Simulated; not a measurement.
Levels of theory for Al2O3 (R-3)

All numbers come from an electronic-structure code. No spin polarisation and no zero-point or thermal motion.

The cell is Al2O3 (R-3) from a database structure; cell and atoms were relaxed with r2SCAN. The symmetry is R-3 (No. 148, trigonal); conventional cell a = 4.802 Å, c = 13.405 Å, 8.92 Å³ an atom. Al is surrounded by 6 O at 1.91 Å; Al is surrounded by 6 O at 1.92 Å; Al is surrounded by 6 O at 1.83–2.00 Å; O is surrounded by 4 Al at 1.83–2.00 Å.

```cif
data_structure
_symmetry_space_group_name_H-M 'P 1'
_symmetry_Int_Tables_number 1
_cell_length_a 5.2583
_cell_length_b 5.2583
_cell_length_c 5.2583
_cell_angle_alpha 54.333
_cell_angle_beta 54.333
_cell_angle_gamma 54.333
_cell_volume 89.22
loop_
_atom_site_label
_atom_site_type_symbol
_atom_site_fract_x
_atom_site_fract_y
_atom_site_fract_z
_atom_site_occupancy
Al1 Al 0.00000 0.00000 0.00000 1
Al2 Al 0.50000 0.50000 0.50000 1
Al3 Al 0.69325 0.69325 0.69325 1
Al4 Al 0.30675 0.30675 0.30675 1
O1 O 0.39626 0.10769 0.72059 1
O2 O 0.89231 0.27941 0.60374 1
O3 O 0.27941 0.60374 0.89231 1
O4 O 0.72059 0.39626 0.10769 1
O5 O 0.10769 0.72059 0.39626 1
O6 O 0.60374 0.89231 0.27941 1
```

Relaxed lattice by functional, symmetry kept:
```tsv
functional	k mesh	a (Å)	c (Å)	volume (Å³/atom)
PBE	6×6×6	4.849	13.570	9.21
r2SCAN	6×6×6	4.802	13.405	8.92
PBEsol	6×6×6	4.814	13.445	9.00
```

Gaps on the r2SCAN cell, each the least over its mesh and the special points:
```json
{"level": "r2SCAN", "k mesh": "6×6×6", "gap (eV)": "6.89", "kind": "indirect", "edges": "(0.109, 0.208, 1/6) → Γ", "least direct gap (eV)": "6.92", "rough cost": "25 core-seconds"}
{"level": "HSE06", "k mesh": "4×4×4", "gap (eV)": "7.88", "kind": "indirect", "edges": "(0.109, 0.208, 1/6) → Γ", "least direct gap (eV)": "7.91", "rough cost": "4 core-minutes"}
{"level": "PBE0", "k mesh": "4×4×4", "gap (eV)": "8.63", "kind": "indirect", "edges": "(0.109, 0.208, 1/6) → Γ", "least direct gap (eV)": "8.66", "rough cost": "3 core-minutes"}
```
Wave cutoffs: 420 eV, 500 eV (r2SCAN).
Points off the special ones are mesh points or PBE's searched band edges, reused at the other levels. PBE's own run along the path (6.03 eV) came before the search for the edges and missed one, so it isn't listed.
Costs come from shared machines and give only the order. The runs had 4 threads of Arm Neoverse V2, with other jobs on the host.

The HSE06 gap is indirect, 7.88 eV (k = (0.109, 0.208, 1/6) to Γ), below the direct gap of 7.91 eV at Γ. With r2SCAN, at Γ the top three valence levels group as 2+1 from the top, spread over 19 meV.

Direct and least gap lie within 0.04 eV at some levels, so the kind of gap isn't settled.

r2SCAN (ground state on 6×6×6): The clamped-ion dielectric constant comes out as 3.01 along x and y, 2.88 along z. Born charges, averaged over directions: Al +2.78 to +3.08, O -1.92 e.

On the PBEsol cell (a = 4.814 Å, c = 13.445 Å), with PBEsol: All optical modes at Γ are real, from 275 to 725 cm⁻¹ without the longitudinal term; this says nothing of other wave vectors. With the long-range field the highest mode reaches 871 cm⁻¹. The electronic dielectric tensor ε∞ is 3.23 along x and y, 3.08 along z. With the ions relaxed, ε⁰ is 9.7 along x and y, 9.1 along z. Born charges, averaged over directions: Al +2.77 to +3.08, O -1.92 e.

Coordinates of k points refer to the reciprocal vectors of the primitive cell of the runs.

The meshes of the hybrids are coarse, so their gaps aren't converged to the digits shown.

The splittings at Γ are without spin-orbit coupling, which regroups them where it is of like size or larger.
